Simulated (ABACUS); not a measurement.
Runs of ABACUS 3.10.1 on V. The structure is cubic, space group Im-3m (No. 229). Conventional cell: a = 3.029 Å, b = 3.029 Å, c = 3.029 Å, α = 90.00°, β = 90.00°, γ = 90.00°. V (site symmetry m-3m) has 8 V at 2.62 Å as nearest neighbours. 

```csv
task,level,cell,max steps of the relaxation,force threshold,optimiser,stress threshold,max steps,gap on the mesh (eV),pressure (GPa),moment (μB),relaxed volume (Å³/atom)
relaxation of cell and atoms,revTPSS,relaxed,60,0.01 eV/Å,cg,0.2 kbar,-,none,0.0,(c),12.98
single point,rSCAN,as given,-,-,-,-,-,none,(a),0.36,-
relaxation of cell and atoms,rSCAN,relaxed,-,0.02 eV/Å,ASE BFGS,-,60,none,0.0,0.28,13.12
single point,TASK,as given,-,-,-,-,-,none,417.1,0.56,-
single point,revTPSS,as given,-,-,-,-,-,none,-11.7,(b),-
```

Alike in all rows: potentials or basis SG15 ONCV 1.2 PBE, plane waves; spin collinear, ferromagnetic start; k mesh 8 × 8 × 8; cutoff (eV) 1320; smearing fermi-dirac 0.05 eV; the mesh is coarse, so values aren't converged.

Question: Fill in the values left out.

Answer: (a) -9.7; (b) 0.18; (c) 0.00.

Caveats: all runs use coarse meshes; the potentials were made for another functional, which shifts forces and pressure; the pressure on the cell as given is tens of GPa (some runs).

A gap of «none» marks a metal or a gap under the smearing width.

Runs at the PBE level aren't shown here.

Wall-clock times: TASK band structure, 16 s; revTPSS band structure, 18 s; rSCAN band structure, 21 s; rSCAN cell relaxation, 33 s; revTPSS cell relaxation, 41 s. They ran on 4 MPI ranks of Intel Xeon 6975P-C (Granite Rapids) or Intel Xeon Platinum 8375C (Ice Lake). Launch command of the longest: `OMP_NUM_THREADS=1 mpirun -np 4 abacus > log`. Each time covers all that its run computed. The hosts were shared, so the times are rough.
